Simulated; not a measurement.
**Orbital-resolved density of states of CaFeO2**

```
CELL_PARAMETERS angstrom
3.89079 0.00000 0.00000
0.00000 3.89079 0.00000
0.00000 0.00000 3.35433
ATOMIC_POSITIONS crystal
Ca 0.50000 0.50000 0.50000
Fe 0.00000 0.00000 0.00000
O 0.50000 0.00000 0.00000
O 0.00000 0.50000 0.00000
```

Atom numbers follow the list: Ca1, Fe2, O3, O4.

The cell comes from COD entry 4124115, which wasn't checked; take it as a given geometry.

Semilocal functionals without U often leave such compounds metallic or with too small a gap, and the real magnetic order may differ.

The magnetic state is the one reached from the start moments; no search over orders was made, so it needn't be the ground state.

The calculation used an electronic-structure code, DFT, PBE, all-electron LAPW, scalar-relativistic.

The runs use a Γ-centred 9×9×10 k mesh, Fermi–Dirac smearing of 0.03 eV, basis error target 1 meV/atom, spin-polarised from start moments Fe2 3 μB, ending with a cell moment of 3.18 μB.

States per eV for one atom of each kind, in 0.4 eV bins named by their centres, from the Fermi level, projected on a minimal set of Löwdin-orthogonalised atomic shells; orbitals are real harmonics on the Cartesian axes, equal curves share a column, and empty bins are left out, as is all above 4.2 eV, near the top of the computed bands.

Fe2 3d:

```
# E all all_up all_dn dz2_up dz2_dn dxz_up=dyz_up dxz_dn=dyz_dn dx2-y2_up dx2-y2_dn dxy_up dxy_dn
-7.5 0.02 0.02 0.00 0.01 0.00 0.00 0.00 0.00 0.00 0.00 0.00
-7.1 0.22 0.21 0.01 0.06 0.01 0.00 0.00 0.15 0.00 0.01 0.00
-6.7 0.34 0.30 0.04 0.03 0.02 0.00 0.00 0.22 0.02 0.05 0.00
-6.3 0.49 0.36 0.13 0.02 0.03 0.00 0.00 0.21 0.09 0.14 0.01
-5.9 0.51 0.43 0.08 0.01 0.01 0.05 0.00 0.15 0.03 0.16 0.03
-5.5 0.80 0.49 0.31 0.01 0.00 0.10 0.01 0.06 0.22 0.22 0.07
-5.1 0.69 0.45 0.24 0.01 0.00 0.17 0.02 0.02 0.12 0.07 0.07
-4.7 0.70 0.56 0.15 0.02 0.00 0.21 0.05 0.01 0.01 0.10 0.04
-4.3 0.49 0.30 0.19 0.02 0.01 0.09 0.07 0.00 0.00 0.12 0.04
-3.9 0.39 0.21 0.18 0.02 0.01 0.03 0.07 0.01 0.00 0.13 0.03
-3.5 0.37 0.29 0.07 0.15 0.00 0.02 0.02 0.06 0.01 0.05 0.03
-3.1 1.74 1.68 0.06 0.67 0.00 0.48 0.00 0.02 0.02 0.03 0.02
-2.7 1.13 1.11 0.02 0.32 0.00 0.33 0.00 0.01 0.01 0.12 0.01
-2.3 1.31 1.30 0.00 0.43 0.00 0.27 0.00 0.03 0.00 0.32 0.00
-1.9 2.24 2.12 0.11 0.45 0.11 0.35 0.00 0.06 0.00 0.90 0.00
-1.5 1.45 0.98 0.47 0.06 0.46 0.38 0.00 0.11 0.00 0.06 0.00
-1.1 0.46 0.16 0.30 0.00 0.27 0.00 0.01 0.15 0.00 0.00 0.00
-0.7 0.87 0.27 0.60 0.01 0.23 0.00 0.18 0.27 0.00 0.00 0.00
-0.3 1.09 0.25 0.84 0.01 0.11 0.00 0.29 0.24 0.00 0.00 0.14
0.1 1.67 0.16 1.51 0.00 0.19 0.00 0.52 0.16 0.00 0.00 0.28
0.5 1.91 0.13 1.77 0.00 0.40 0.00 0.44 0.13 0.01 0.00 0.49
0.9 2.61 0.11 2.50 0.00 0.08 0.00 0.65 0.11 0.09 0.00 1.02
1.3 0.65 0.08 0.57 0.00 0.00 0.00 0.06 0.08 0.25 0.00 0.18
1.7 0.58 0.10 0.49 0.01 0.02 0.00 0.01 0.08 0.45 0.00 0.00
2.1 0.42 0.05 0.38 0.02 0.02 0.00 0.01 0.03 0.33 0.00 0.00
2.5 0.27 0.02 0.25 0.02 0.05 0.00 0.01 0.00 0.18 0.00 0.00
2.9 0.27 0.03 0.24 0.03 0.07 0.00 0.01 0.00 0.16 0.00 0.00
3.3 0.28 0.03 0.25 0.02 0.08 0.00 0.01 0.00 0.16 0.00 0.00
3.7 0.21 0.01 0.20 0.01 0.05 0.00 0.00 0.00 0.14 0.00 0.00
4.1 0.10 0.02 0.07 0.02 0.02 0.00 0.00 0.00 0.05 0.00 0.00
```

O3 2p:

```
# E all all_up all_dn pz_up pz_dn px_up px_dn py_up py_dn
-7.5 0.08 0.07 0.01 0.00 0.00 0.07 0.01 0.00 0.00
-7.1 0.37 0.30 0.07 0.00 0.00 0.29 0.07 0.01 0.00
-6.7 0.50 0.32 0.18 0.00 0.00 0.25 0.17 0.07 0.00
-6.3 0.76 0.39 0.37 0.00 0.00 0.23 0.32 0.15 0.04
-5.9 0.94 0.61 0.33 0.16 0.02 0.26 0.19 0.19 0.12
-5.5 1.51 0.76 0.75 0.22 0.12 0.28 0.39 0.26 0.25
-5.1 1.43 0.52 0.91 0.35 0.19 0.13 0.46 0.04 0.26
-4.7 1.21 0.69 0.51 0.52 0.28 0.14 0.11 0.04 0.12
-4.3 1.16 0.39 0.77 0.27 0.58 0.05 0.07 0.07 0.13
-3.9 1.06 0.33 0.73 0.11 0.56 0.02 0.05 0.20 0.12
-3.5 0.91 0.40 0.51 0.03 0.21 0.02 0.05 0.35 0.25
-3.1 0.88 0.31 0.57 0.03 0.08 0.01 0.08 0.26 0.41
-2.7 0.66 0.33 0.33 0.08 0.02 0.02 0.02 0.23 0.29
-2.3 0.46 0.30 0.16 0.12 0.00 0.02 0.00 0.16 0.16
-1.9 0.52 0.50 0.02 0.19 0.00 0.02 0.00 0.28 0.02
-1.5 0.28 0.27 0.01 0.23 0.01 0.02 0.00 0.02 0.00
-1.1 0.04 0.03 0.01 0.00 0.01 0.03 0.00 0.00 0.00
-0.7 0.06 0.06 0.01 0.00 0.00 0.05 0.00 0.00 0.00
-0.3 0.08 0.06 0.01 0.00 0.01 0.06 0.00 0.00 0.00
0.1 0.10 0.05 0.05 0.00 0.03 0.05 0.00 0.00 0.01
0.5 0.15 0.05 0.10 0.00 0.06 0.05 0.01 0.00 0.04
0.9 0.27 0.05 0.22 0.00 0.13 0.05 0.00 0.00 0.09
1.3 0.08 0.04 0.04 0.00 0.01 0.04 0.01 0.00 0.02
1.7 0.08 0.05 0.04 0.00 0.00 0.05 0.03 0.00 0.00
2.1 0.07 0.03 0.04 0.00 0.01 0.02 0.04 0.00 0.00
2.5 0.05 0.02 0.04 0.01 0.00 0.01 0.03 0.00 0.00
2.9 0.09 0.04 0.05 0.02 0.01 0.02 0.04 0.00 0.00
3.3 0.12 0.04 0.08 0.02 0.03 0.02 0.05 0.00 0.00
3.7 0.07 0.01 0.05 0.00 0.01 0.01 0.05 0.00 0.00
4.1 0.05 0.03 0.02 0.00 0.00 0.02 0.02 0.01 0.00
```

Ca1 4s:

```
# E all all_up all_dn
-6.7 0.01 0.01 0.00
-6.3 0.03 0.02 0.01
-5.9 0.11 0.08 0.03
-5.5 0.13 0.05 0.08
-5.1 0.10 0.02 0.08
-4.7 0.05 0.01 0.04
-4.3 0.03 0.01 0.02
-3.9 0.02 0.01 0.01
-3.5 0.02 0.01 0.01
-3.1 0.02 0.02 0.01
-2.7 0.01 0.01 0.00
-2.3 0.01 0.01 0.00
-1.9 0.03 0.02 0.01
-1.5 0.02 0.00 0.01
-1.1 0.01 0.00 0.01
-0.7 0.01 0.00 0.01
-0.3 0.01 0.00 0.01
0.5 0.01 0.00 0.01
0.9 0.01 0.00 0.01
1.7 0.01 0.01 0.00
2.1 0.02 0.02 0.00
2.5 0.04 0.04 0.01
2.9 0.14 0.09 0.05
3.3 0.23 0.10 0.14
3.7 0.08 0.03 0.05
4.1 0.10 0.05 0.05
```

Fe2 4s:

```
# E all all_up all_dn
-7.5 0.04 0.04 0.00
-7.1 0.13 0.10 0.04
-6.7 0.11 0.05 0.07
-6.3 0.11 0.02 0.09
-5.9 0.04 0.01 0.03
-5.5 0.02 0.01 0.01
-5.1 0.02 0.01 0.01
-4.7 0.02 0.01 0.01
-4.3 0.01 0.01 0.01
-3.9 0.01 0.00 0.01
-3.5 0.02 0.02 0.00
-3.1 0.11 0.11 0.00
-2.7 0.04 0.04 0.00
-2.3 0.03 0.03 0.00
-1.9 0.06 0.03 0.03
-1.5 0.14 0.01 0.13
-1.1 0.08 0.01 0.07
-0.7 0.08 0.02 0.05
-0.3 0.04 0.02 0.02
0.1 0.03 0.01 0.02
0.5 0.03 0.01 0.03
0.9 0.01 0.00 0.01
1.3 0.01 0.01 0.00
1.7 0.05 0.02 0.03
2.1 0.05 0.03 0.02
2.5 0.07 0.04 0.02
2.9 0.10 0.07 0.03
3.3 0.10 0.07 0.03
3.7 0.06 0.03 0.03
4.1 0.08 0.07 0.02
```

Cost: the run behind this (4 atoms in its input) took 3.7 min of wall time on one thread (processor not recorded). The program was a development build.
